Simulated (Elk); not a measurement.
## Where the states of TbAs lie

```
Tb As
1.0
     0.00000    2.91958    2.91958
     2.91958    0.00000    2.91958
     2.91958    2.91958    0.00000
Tb As
1 1
Direct
  0.50000 0.50000 0.50000
  0.00000 0.00000 0.00000
```

Structure from Materials Project entry mp-2640 (possibly hypothetical), not relaxed further.

Semilocal functionals without a Hubbard term describe localised f shells poorly; where the shell is localised, the real material differs.

Runs of this kind can end on a higher state of the open shell or of the magnetic order, so this needn't be the ground state of the method.

No spin–orbit coupling, which matters for the heavy atoms here.

All numbers below come from DFT, PBE, all-electron APW+lo, Dirac cores, scalar-relativistic bands (Elk 11.2.3 with local patches).

Sampling and basis: a Γ-centred 10×10×10 k mesh, Fermi–Dirac smearing of 0.0816 eV, R·Kmax = 8 on the mean sphere radius, lmax = 10, spin-polarised from start moments Tb1 up, ending with a cell moment of 5.94 μB; no run of a second program bears this one out, and levels, gaps and moments can depend on Elk's basis and start.

States per eV and cell, averaged over 0.6 eV, from -9.6 to 5.9 eV, with energies (bin centres) from the Fermi level; empty bins are left out. The partial columns, the largest 3 alone, are parts inside the muffin-tin spheres by angular momentum, or the part between the spheres (interstitial), summed over atoms of an element and both spins.

```csv
E (eV),spin-up,spin-down,Tb f,interstitial,Tb d
-9.4,0.84,1.02,0.01,0.47,0.04
-8.8,0.00,0.01,0.00,0.00,0.00
-4.2,9.26,0.01,9.01,0.17,0.01
-3.6,2.07,0.23,1.74,0.31,0.04
-3.0,1.90,0.70,1.18,0.74,0.10
-2.4,0.55,0.60,0.03,0.58,0.07
-1.9,1.44,1.09,0.05,1.13,0.35
-1.3,1.31,1.93,0.18,1.32,0.45
-0.7,0.59,0.64,0.20,0.44,0.12
-0.1,0.16,3.15,3.03,0.15,0.05
0.5,0.10,6.40,5.99,0.29,0.12
1.0,0.20,2.57,2.38,0.20,0.11
1.6,0.38,0.23,0.07,0.25,0.20
2.2,0.55,0.38,0.05,0.40,0.36
2.8,0.75,0.53,0.05,0.53,0.54
3.3,0.92,0.70,0.04,0.62,0.76
3.9,1.54,0.77,0.03,0.78,1.21
4.5,1.47,1.32,0.03,0.88,1.49
5.1,1.25,1.60,0.03,0.87,1.49
5.7,0.95,1.25,0.03,0.71,1.04
```

**Question.** Which of the resolved shells contributes most within 0.3 eV of the Fermi level?

**Answer.** Tb f, with 93 % of all states there; Tb d follows with 1 %.

**Question.** Where is the centre of the filled Tb f states between -15 eV and the top of the filled states?

**Answer.** -3.57 eV from the Fermi level.

The Elk run behind this (2 atoms in its input) took 6.1 min (wall time) on one thread (processor not recorded).
